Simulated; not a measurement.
**InSe: levels of theory**

The task, for InSe: compare levels of theory; the runs are relaxing cell and atoms and single point.

Computed with an electronic-structure code (DFT PBE+D3(BJ), scalar-relativistic, plane waves, PAW, and further levels as typed in the inputs, unless a step's input says otherwise).

**Experimental background.**

From “The Interaction of Hydrogen with the van der Waals Crystal γ-InSe”, 2020, pmc:7321205, for a bulk crystal of InSe at 300 K: band gap 1.25 eV.

From “High Broad‐Band Photoresponsivity of Mechanically Formed InSe–Graphene van der Waals Heterostructures”, 2015, pmc:4768130, for a bulk crystal of InSe: lattice constant a 4.002 Å; lattice constant c 24.961 Å.

The runs below are set against these values where they give the same quantity.

## (1) The structure to begin with

It takes space group R3m (No. 160, trigonal). Conventional cell: a = 4.040 Å, b = 4.040 Å, c = 25.320 Å, α = 90.00°, β = 90.00°, γ = 120.00°. In (site symmetry 3m) has 3 Se at 2.66 Å and 1 In at 2.82 Å as nearest neighbours. In (site symmetry 3m) is surrounded by 3 Se at 2.65 Å and 1 In at 2.82 Å. Se (site symmetry 3m) is surrounded by 3 In at 2.66 Å. Se (site symmetry 3m) has 3 In at 2.65 Å as nearest neighbours.

As a file:

```
CELL_PARAMETERS angstrom
4.04000 0.00000 0.00000
-2.02000 3.49874 0.00000
0.00000 0.00000 25.32000
ATOMIC_POSITIONS crystal
In 0.00000 0.00000 0.00000
In 0.66667 0.33333 0.22193
Se 0.33333 0.66667 0.05017
Se 0.00000 0.00000 0.17190
In 0.66667 0.33333 0.33333
In 0.33333 0.66667 0.55527
Se 0.00000 0.00000 0.38350
Se 0.66667 0.33333 0.50523
In 0.33333 0.66667 0.66667
In 0.00000 0.00000 0.88860
Se 0.66667 0.33333 0.71683
Se 0.33333 0.66667 0.83857
```

## (2) Relaxing cell and atoms: InSe, no spin

input.yaml reads:

```yaml
crystal:
  lattice:
    - [4.04, 0.0, 0.0]
    - [-2.02, 3.4987426313, 0.0]
    - [0.0, 0.0, 25.32]
  atoms:
    - { symbol: In, position: [0.0, 0.0, 0.0] }
    - { symbol: In, position: [0.6666666667, 0.3333333333, 0.2219333333] }
    - { symbol: Se, position: [0.3333333333, 0.6666666667, 0.0501666667] }
    - { symbol: Se, position: [0.0, 0.0, 0.1719] }
    - { symbol: In, position: [0.6666666667, 0.3333333333, 0.3333333333] }
    - { symbol: In, position: [0.3333333333, 0.6666666667, 0.5552666667] }
    - { symbol: Se, position: [0.0, 0.0, 0.3835] }
    - { symbol: Se, position: [0.6666666667, 0.3333333333, 0.5052333333] }
    - { symbol: In, position: [0.3333333333, 0.6666666667, 0.6666666667] }
    - { symbol: In, position: [0.0, 0.0, 0.8886] }
    - { symbol: Se, position: [0.6666666667, 0.3333333333, 0.7168333333] }
    - { symbol: Se, position: [0.3333333333, 0.6666666667, 0.8385666667] }
scf:
  occupations: { method: gaussian, width: 0.02 }
  n_extra_bands: 6
output:
  forces: true
  stress: true
  write_density: true
  write_potential: true
  elf: true
  volumetric_format: npy
kpoints:
  mp_grid: { grid: [8, 8, 2] }
hamiltonian:
  xc: pbe
  dispersion: d3bj
relax:
  f_tol: 0.005
  max_steps: 100
  cell: { stress_tol: 0.05, fix: [a, b, angles] }
```

Launch:

```
> dft run input.yaml --threads 8 --pin off --max-ram 24576MiB --backend cpu --events-out ev --progress --plain --runs-dir out
```

What it wrote:

```text
Warning: RAYON_NUM_THREADS=8 ignored (pool sized by the plan → 8); use --threads N
scf.n_extra_bands = 6 over 87 filled bands (N_el = 174.0): the run solves 93 bands
Engine: dft, x86_64-unknown-linux-gnu
Pseudopotentials: kind: paw
Pseudopotential: In, paw, valence charge 13, recommended cutoff 420 eV (normal), In.paw
Pseudopotential: Se, paw, valence charge 16, recommended cutoff 420 eV (normal), Se.paw
Functional definition: PBE
  parameter kappa = 0.804
  parameter beta = 0.06672455060314922
  exchange = pbe_x(kappa = kappa, mu = beta*pi^2/3)
  correlation = pbe_c(beta = beta)
Crystal: 12 atoms, lattice volume = 357.896 Å³
Basis set: ecut = 420 eV, 6997 PW (Γ), exchange–correlation on 60×60×360 points (8 copies of the dense FFT grid, shifted against one another)
Bands: 93, of which v1, the nominal top of the filled ones, is band 87 counted from 1 (86 counted from 0)
Symmetry: 18 space group operations
Space group: R3m (ITA 160), of the structure as read, at distance tolerance 7.1e-5 Å
k-points: 20 of 128 (time reversal used)
Non-local potential: In, projectors of the file, l = 0: 2, l = 1: 2, l = 2: 2, l = 3: 2
Non-local potential: Se, projectors of the file, l = 0: 2, l = 1: 2, l = 2: 3, l = 3: 1
PAW form: soft (Blöchl's): semilocal exchange-correlation on the pseudo side does not see the compensation charge
PAW one-centre angular grid: In, 590 points (default); XC on 64 Gauss nodes
PAW one-centre angular grid: Se, 590 points (default); XC on 64 Gauss nodes
Initial density: superposition of atomic densities (neutral atoms: chi_scale 0, normalization atom), corrected by the library's trained network
Initial wavefunctions: pseudopotential atomic-orbital guess
Functional: x = pbe(κ = 0.804, μ = 0.2195149727645171), c = pbe(β = 0.06672455060314922)
SCF iter   1: F=—  HF=-66411.234137 eV  |F-HF|=—  |Δ(HF+E_count)|=         —  Δρ=1.60e-3  dr2=2.45e-2  ethr=1.77e-3  ⟨swp⟩=6.2  Hψ=7681  notcnv=0
preconditioner: auto → Resta (q_TF=auto, 2.419 Å⁻¹)  ε∞=4.0  [insulator: Δε(μ)=0.324 eV  Ē_g=12.199 eV  σ=0.020 eV  W_gap=1.00  n_scr=96 (ndim 8)  ℏωp=21.0 eV  f_vac=0.093  D(μ)=0.00/eV (n_scr^D=0)  ε∞_Penn≈4.0]
SCF iter   2: F=—  HF=-66411.228146 eV  |F-HF|=—  |Δ(HF+E_count)|=   5.99e-3  Δρ=6.33e-4  dr2=1.43e-3  ethr=1.41e-5  ⟨swp⟩=2.0  Hψ=3549  notcnv=0  defer=31
SCF iter   3: F=—  HF=-66411.228549 eV  |F-HF|=—  |Δ(HF+E_count)|=   4.02e-4  Δρ=2.95e-4  dr2=3.39e-4  ethr=8.21e-7  ⟨swp⟩=3.0  Hψ=3760  notcnv=0  defer=31
SCF iter   4: F=—  HF=-66411.228804 eV  |F-HF|=—  |Δ(HF+E_count)|=   2.56e-4  Δρ=7.51e-5  dr2=2.56e-5  ethr=1.95e-7  ⟨swp⟩=2.0  Hψ=2369  notcnv=0  defer=31
SCF iter   5: F=—  HF=-66411.228839 eV  |F-HF|=—  |Δ(HF+E_count)|=   3.50e-5  Δρ=2.40e-5  dr2=3.37e-6  ethr=1.47e-8  ⟨swp⟩=2.0  Hψ=3569  notcnv=0  defer=31
SCF iter   6: F=—  HF=-66411.228844 eV  |F-HF|=—  |Δ(HF+E_count)|=   4.34e-6  Δρ=8.83e-6  dr2=2.99e-7  ethr=1.93e-9  ⟨swp⟩=2.0  Hψ=3569  notcnv=0  defer=31
SCF iter   7: F=-66411.228844 eV  HF=-66411.228844 eV  |F-HF|=3.21e-8  |Δ(HF+E_count)|=   3.61e-7  Δρ=2.21e-6  dr2=1.83e-8  ethr=5.75e-11  ⟨swp⟩=8.1  Hψ=12184  notcnv=0
SCF 1 converged in 7 iterations: F = -66411.228844 eV  dr2 = 1.83e-8
relax step   1: F+E_penalty+E_count = -66411.22884391 eV  Δ(F+E_penalty+E_count) = +0.000e0 eV  max|allowed force component| = 2.075e-1 eV/Å  Δτ_max = 0.0000 Å  P = -0.070 GPa  Ω = 357.896 Å³  fix = [a, b, alpha, beta, gamma]  reactions: a +0.123, b +0.123 GPa  (7 SCF iters, dr2 threshold 1.00e-7 eV, accepted)
[... from here on, the SCF cycles and remarks between the steps are left out ...]
relax step   2: F+E_penalty+E_count = -66411.21143270 eV  Δ(F+E_penalty+E_count) = +1.741e-2 eV  max|allowed force component| = 4.591e-1 eV/Å  Δτ_max = 0.0683 Å  P = -0.269 GPa  Ω = 349.784 Å³  energy of the carried Pulay correction = +1.496e-3 eV  fix = [a, b, alpha, beta, gamma]  (7 SCF iters, dr2 threshold 1.20e-6 eV, rejected (line search))
relax step   3: F+E_penalty+E_count = -66411.24736951 eV  Δ(F+E_penalty+E_count) = -1.853e-2 eV  max|allowed force component| = 6.660e-3 eV/Å  Δτ_max = 0.0331 Å  P = -0.143 GPa  Ω = 353.965 Å³  energy of the carried Pulay correction = +7.179e-4 eV  fix = [a, b, alpha, beta, gamma]  reactions: a -0.118, b -0.118 GPa  (11 SCF iters, accepted)
relax step   4: F+E_penalty+E_count = -66411.24595698 eV  Δ(F+E_penalty+E_count) = +1.413e-3 eV  max|allowed force component| = 8.544e-2 eV/Å  Δτ_max = 0.0063 Å  P = +0.199 GPa  Ω = 351.865 Å³  energy of the carried Pulay correction = +1.107e-3 eV  fix = [a, b, alpha, beta, gamma]  (6 SCF iters, dr2 threshold 9.38e-8 eV, rejected (line search))
relax step   5: F+E_penalty+E_count = -66411.24852957 eV  Δ(F+E_penalty+E_count) = -1.160e-3 eV  max|allowed force component| = 4.081e-3 eV/Å  Δτ_max = 0.0061 Å  P = -0.088 GPa  Ω = 352.915 Å³  energy of the carried Pulay correction = +9.119e-4 eV  fix = [a, b, alpha, beta, gamma]  reactions: a -0.085, b -0.085 GPa  (9 SCF iters, accepted)
relax step   6: F+E_penalty+E_count = -66411.24902384 eV  Δ(F+E_penalty+E_count) = -4.943e-4 eV  max|allowed force component| = 6.427e-4 eV/Å  Δτ_max = 0.0057 Å  P = -0.040 GPa  Ω = 351.977 Å³  energy of the carried Pulay correction = +1.086e-3 eV  fix = [a, b, alpha, beta, gamma]  reactions: a -0.057, b -0.057 GPa  (7 SCF iters, dr2 threshold 2.23e-8 eV, accepted)
relax step   7: F+E_penalty+E_count = -66411.24794914 eV  Δ(F+E_penalty+E_count) = +1.075e-3 eV  max|allowed force component| = 6.710e-4 eV/Å  Δτ_max = 0.0000 Å  P = -0.040 GPa  Ω = 351.977 Å³  fix = [a, b, alpha, beta, gamma]  reactions: a -0.057, b -0.057 GPa  stress off target by 6.96e-3 GPa on what of the cell is left free  SCF on the basis re-selected at this cell (its energy is not comparable with the rows above)  (5 SCF iters)
basis re-selected at this cell: Δ(F+E_penalty+E_count) = +1.075e-3 eV, ΔP = -0.000 GPa vs the last step (what re-selecting the basis moved, of the pressure what is left beyond the Pulay correction that the steps carried, after the strain that the cell walked since its last selection, with what the two solves' SCF thresholds leave and, on support functions, any second-order correction that the steps lacked; it is no measure of the basis error at this ecutwfc). This SCF's stress stands 6.96e-3 GPa from its target on what of the cell is left free (relax.cell.stress_tol is 5.00e-2 GPa) and its largest allowed force component is 6.71e-4 eV/Å (relax.f_tol is 5.00e-3 eV/Å): within both
SCF converged after 5 iterations
Free energy (F): -66411.247949 eV
Harris-Foulkes:  -66411.247949 eV  (|F-HF|=5.82e-11)
Internal energy: -66411.247949 eV  (E = F + TS)
E sigma→0 (E₀):  -66411.247949 eV
Fermi energy:    7.442486 eV
--- Per-component energies (eV) ---
  E_band       = -2740.339695
  E_kinetic    = 2166.985007
  E_local      = -23635.692360  (includes V_loc(G=0)·N_el)
  E_nonlocal   = -1371.160214
  E_hartree    = 10895.123070
  E_xc         = -1915.865469
  E_vxc        = -1183.082402  (∫ρ·V_xc dr)
  E_paw        = -36398.055735  (= ΣΔE_a)
  E_vpaw       = -507.632412  (= ΣTr[D̂ρ^β])
  E_aug_tail   = -0.003469  (compensation charges beyond the density's cutoff)
  E_ewald      = -16148.986307
  E_disp       = -3.592472  (pairwise vdW)
  E_smearing   = -0.000000  (= −TS)
  E_closure    = -0.000000  (closes the sum)
  Σ components = -66411.247949   (vs F -66411.247949, Δ=0.00e0)
--- Forces (eV/Å), atoms counted from 1 ---
  atom   1  In    -0.00000000    -0.00000000    -0.00023556
  atom   2  In    -0.00000000    -0.00000000     0.00002378
  atom   3  Se     0.00000000     0.00000000     0.00067106
  atom   4  Se     0.00000000     0.00000000    -0.00045913
  atom   5  In     0.00000000    -0.00000000    -0.00023556
  atom   6  In    -0.00000000    -0.00000000     0.00002378
  atom   7  Se     0.00000000     0.00000000     0.00067106
  atom   8  Se     0.00000000     0.00000000    -0.00045913
  atom   9  In    -0.00000000    -0.00000000    -0.00023556
  atom  10  In    -0.00000000    -0.00000000     0.00002378
  atom  11  Se     0.00000000     0.00000000     0.00067106
  atom  12  Se     0.00000000     0.00000000    -0.00045913
  max |Σ_I F_I| component: 4.63e-7 eV/Å
--- Stress (GPa, compression-positive) ---
       -0.057117      -0.000000       0.000000
       -0.000000      -0.057117       0.000000
        0.000000       0.000000      -0.006964
  P = ⅓ Tr σ = -0.0404 GPa (-0.404 kbar)
--- Band table (eV; the first three rows and the last of 20) ---
  k-point 0: bands = ["-40.1999", "-40.1999", "-40.1999", "-40.1999", "-40.1999", "-40.1999", "-40.1955", "-40.1955", "-40.1955", "-40.1955", "-40.1955", "-40.1955", "-40.1719", "-40.1719", "-40.1719", "-40.1719", "-40.1719", "-40.1719", "-40.1692", "-40.1692", "-40.1692", "-40.1692", "-40.1692", "-40.1692", "-40.1615", "-40.1615", "-40.1615", "-40.1594", "-40.1594", "-40.1594", "-7.5473", "-7.5473", "-7.5472", "-7.3598", "-7.3598", "-7.3598", "-7.3598", "-7.3596", "-7.3596", "-7.2754", "-7.2754", "-7.2752", "-7.2752", "-7.2752", "-7.2752", "-7.2686", "-7.2686", "-7.2686", "-7.2686", "-7.2685", "-7.2685", "-7.0931", "-7.0931", "-7.0930", "-7.0930", "-7.0930", "-7.0930", "-7.0694", "-7.0694", "-7.0638", "-6.2336", "-6.1489", "-6.1489", "-5.8664", "-5.8664", "-5.7728", "0.9434", "1.2025", "1.2025", "3.1699", "3.1699", "3.8926", "5.7042", "5.8501", "5.8501", "5.8501", "5.8501", "5.9063", "5.9063", "6.0469", "6.0469", "6.1096", "6.1096", "6.1096", "6.1096", "6.6931", "6.6931", "8.1525", "8.1525", "8.9776", "9.3007", "9.3762", "9.3762"]
[... 3 lines left out ...]
--- Relaxed structure (6 steps of the walk, 4 accepted, 1 SCFs on fresh bases) ---
  F+E_penalty+E_count = -66411.24794914 eV   max|allowed force component| = 6.710e-4 eV/Å   (the final SCF, on the basis selected at the relaxed cell)
  cell:  # Å, volume = 351.9765 Å³
    - [4.040000000006274, -3.0116846397708656e-97, 1.197654814875543e-81]
    - [-2.020000000003137, 3.498742631294566, -4.0994867091025964e-81]
    - [7.506094037772687e-81, -2.5333870724111248e-80, 24.901203468131875]
  atoms:
    - { symbol: In, position: [5.460159282752442e-20, 1.0920318565504876e-19, 0.00040775061813182336] }
    - { symbol: In, position: [0.6666666666666666, 0.3333333333333333, 0.22155396084205495] }
    - { symbol: Se, position: [0.3333333333333333, 0.6666666666666666, 0.05190691694110826] }
    - { symbol: Se, position: [-2.368357607234486e-19, -4.73671521446897e-19, 0.170131371598705] }
    - { symbol: In, position: [0.6666666666666666, 0.3333333333333333, 0.3337410839514652] }
    - { symbol: In, position: [0.3333333333333333, 0.6666666666666666, 0.5548872941753884] }
    - { symbol: Se, position: [2.3303566610983437e-19, 4.660713322196688e-19, 0.3852402502744416] }
    - { symbol: Se, position: [0.6666666666666666, 0.3333333333333333, 0.5034647049320382] }
    - { symbol: In, position: [0.3333333333333333, 0.6666666666666666, 0.6670744172847985] }
    - { symbol: In, position: [-5.080149821391022e-20, -1.0160299642782072e-19, 0.8882206275087217] }
    - { symbol: Se, position: [0.6666666666666666, 0.3333333333333333, 0.7185735836077748] }
    - { symbol: Se, position: [0.3333333333333333, 0.6666666666666666, 0.8367980382653717] }
```

It took 22 s on 8 threads of AMD EPYC 9R45 (Zen 5), shared host; peak memory 1.9 GiB.

The steps of the relaxation:

| step | energy from step 1 (eV/cell) | largest force component (eV/Å) | pressure (GPa) | volume (Å³) |
| --- | --- | --- | --- | --- |
| 1 | 0.0000 | 0.2075 | -0.07 | 357.90 |
| 2 | 0.0174 | 0.4591 | -0.27 | 349.78 |
| 3 | -0.0185 | 0.0067 | -0.14 | 353.97 |
| 4 | -0.0171 | 0.0854 | 0.20 | 351.87 |
| 5 | -0.0197 | 0.0041 | -0.09 | 352.92 |
| 6 | -0.0202 | 0.0006 | -0.04 | 351.98 |
| 7 | -0.0191 | 0.0007 | -0.04 | 351.98 |

Step 1 is the start. Step 7 repeats the geometry before it on a plane-wave basis chosen anew for that cell, so its energy need not be comparable with the rows above. Steps 2, 4 were tried and not accepted.

|  | before | after | change |
| --- | --- | --- | --- |
| a (Å) | 4.040 | 4.040 | 0.0 % |
| b (Å) | 4.040 | 4.040 | 0.0 % |
| c (Å) | 25.320 | 24.901 | -1.7 % |
| volume (Å³/atom) | 29.82 | 29.33 | -1.7 % |
| shortest distance (Å) | 2.654 | 2.661 | +0.2 % |
| space group (0.01 Å) | R3m | R3m | same |

Forces and stress were held to the start's 18 operations: a distortion of lower symmetry was not tested.

Density in a lattice plane of the grid's cell (edges 4.04 and 24.90 Å, at 0.000 of the third edge), which holds In and Se.

Ten even steps from '0' (0.01 e/Å³) to '9' (13.84 e/Å³):
```
000000
610001
000000
000000
000000
000000
000000
000000
000000
000000
000000
900000
000000
000000
000000
000000
400000
000000
000000
910001
```
Columns run along the first of these edges and rows up along the second, over one cell in 6 and 20 even steps from the bottom left corner. Atoms in the plane (fractional): In at (0.00, 0.00), Se at (1.00, 0.17), Se at (0.00, 0.39), In at (1.00, 0.89).

ELF in the same plane.

Ten even steps from ' ' (0.00) to '@' (0.82):
```
++**--  --**
  ::::..::::
--::**%%**::
    --++--  
    ==**==  
  ..**##**..
  ..::::::..
    --==--  
  ..::::--..
  ..##@@##..
++..  ::  ..
++@@**  **@@
%%%%==::==%%
  ..--==--..
....------..
%%@@==::==@@
%%@@**  **@@
::  ..--..  
::::##%%##::
  ::::--::::
```
Columns run along the first of these edges and rows up along the second, over one cell in 6 and 20 even steps from the bottom left corner. Atoms in the plane (fractional): In at (0.00, 0.00), Se at (1.00, 0.17), Se at (0.00, 0.39), In at (1.00, 0.89).

Both are smooth fields of the valence electrons: close to the nuclei they are not physical.

Maxima of ELF outside the ion cores: 0.87 beside Se, off the lines to its neighbours, 0.9 Å from Se; 0.81 on the Se–In line, 0.9 Å from Se; 0.81 in the shell around Se, 0.9 Å from Se.

## (3) Single point: LDA

It takes the final geometry of step 2.

input.yaml reads:

```yaml
crystal:
  lattice:
    - [4.04, 0.0, 0.0]
    - [-2.02, 3.4987426313, 0.0]
    - [0.0, 0.0, 24.9012034681]
  atoms:
    - { symbol: In, position: [0.0, 0.0, 0.0004077506] }
    - { symbol: In, position: [0.6666666667, 0.3333333333, 0.2215539608] }
    - { symbol: Se, position: [0.3333333333, 0.6666666667, 0.0519069169] }
    - { symbol: Se, position: [0.0, 0.0, 0.1701313716] }
    - { symbol: In, position: [0.6666666667, 0.3333333333, 0.333741084] }
    - { symbol: In, position: [0.3333333333, 0.6666666667, 0.5548872942] }
    - { symbol: Se, position: [0.0, 0.0, 0.3852402503] }
    - { symbol: Se, position: [0.6666666667, 0.3333333333, 0.5034647049] }
    - { symbol: In, position: [0.3333333333, 0.6666666667, 0.6670744173] }
    - { symbol: In, position: [0.0, 0.0, 0.8882206275] }
    - { symbol: Se, position: [0.6666666667, 0.3333333333, 0.7185735836] }
    - { symbol: Se, position: [0.3333333333, 0.6666666667, 0.8367980383] }
scf:
  occupations: { method: gaussian, width: 0.01 }
  n_extra_bands: 6
output:
  eigenvalues: true
  eigenstates:
    kpoints: [[0.0, 0.0, 0.0], [0.0, 0.0, 0.5]]
    top_band: c4
    e_range: [-3, 4]
kpoints:
  mp_grid: { grid: [8, 8, 2] }
hamiltonian:
  xc: lda
```

Launch:

```
> dft run input.yaml --threads 8 --pin off --max-ram 24576MiB --backend cpu --events-out ev --progress --plain --runs-dir out
```

What it wrote, cut to the lines that bear on the results:

```text
Warning: RAYON_NUM_THREADS=8 ignored (pool sized by the plan → 8); use --threads N
scf.n_extra_bands = 6 over 87 filled bands (N_el = 174.0): the run solves 93 bands
[...]
[... 3 set-up lines as earlier in the session ...]
Functional definition: SPW92
[...]
Crystal: 12 atoms, lattice volume = 351.977 Å³
Basis set: ecut = 420 eV, 6875 PW (Γ)
Bands: 93, of which v1, the nominal top of the filled ones, is band 87 counted from 1 (86 counted from 0)
[... 2 set-up lines as earlier in the session ...]
k-points: 20 of 128 (time reversal used)
[...]
SCF iter   1: F=—  HF=-65048.164418 eV  |F-HF|=—  |Δ(HF+E_count)|=         —  Δρ=6.73e-3  dr2=1.67e-1  ethr=1.77e-3  ⟨swp⟩=6.3  Hψ=7854  notcnv=0
[...]
SCF iter   7: F=-65048.119422 eV  HF=-65048.119422 eV  |F-HF|=1.91e-8  |Δ(HF+E_count)|=   1.36e-7  Δρ=3.28e-6  dr2=6.41e-8  ethr=5.75e-11  ⟨swp⟩=7.8  Hψ=6680  notcnv=0
[...]
NSCF: frozen V_eff on 2 k-points
SCF converged after 7 iterations
Free energy (F): -65048.119422 eV
[...]
E sigma→0 (E₀):  -65048.119422 eV
Fermi energy:    7.012408 eV
[...]
--- Band table (eV; the first three rows and the last of 20) ---
[...]
```

Wall time 4.2 s (8 threads of AMD EPYC 9R45 (Zen 5), shared host); peak memory 1.8 GiB.

## (4) Single point: PBE

It takes the final geometry of step 2.

Edit input.yaml of step 3 so:

```diff
@@ -30,2 +30,2 @@
 hamiltonian:
-  xc: lda
+  xc: pbe
```

Launch:

```
> dft run input.yaml --threads 8 --pin off --max-ram 24576MiB --backend cpu --events-out ev --progress --plain --runs-dir out
```

What it wrote, cut to the lines that bear on the results:

```text
Warning: RAYON_NUM_THREADS=8 ignored (pool sized by the plan → 8); use --threads N
scf.n_extra_bands = 6 over 87 filled bands (N_el = 174.0): the run solves 93 bands
[...]
[... 4 set-up lines as earlier in the session ...]
[...]
Crystal: 12 atoms, lattice volume = 351.977 Å³
Basis set: ecut = 420 eV, 6875 PW (Γ)
Bands: 93, of which v1, the nominal top of the filled ones, is band 87 counted from 1 (86 counted from 0)
[... 2 set-up lines as earlier in the session ...]
k-points: 20 of 128 (time reversal used)
[...]
SCF iter   1: F=—  HF=-66407.659835 eV  |F-HF|=—  |Δ(HF+E_count)|=         —  Δρ=1.56e-3  dr2=2.19e-2  ethr=1.77e-3  ⟨swp⟩=6.3  Hψ=7783  notcnv=0
[...]
SCF iter   7: F=-66407.655511 eV  HF=-66407.655511 eV  |F-HF|=2.88e-8  |Δ(HF+E_count)|=   3.05e-7  Δρ=2.18e-6  dr2=1.83e-8  ethr=5.75e-11  ⟨swp⟩=7.1  Hψ=6254  notcnv=0
[...]
NSCF: frozen V_eff on 2 k-points
SCF converged after 7 iterations
Free energy (F): -66407.655511 eV
[...]
E sigma→0 (E₀):  -66407.655511 eV
Fermi energy:    7.442498 eV
[...]
--- Band table (eV; the first three rows and the last of 20) ---
[...]
```

It took 3.4 s on 8 threads of AMD EPYC 9R45 (Zen 5), shared host; peak memory 1.8 GiB.

[end of part 1 of 2]
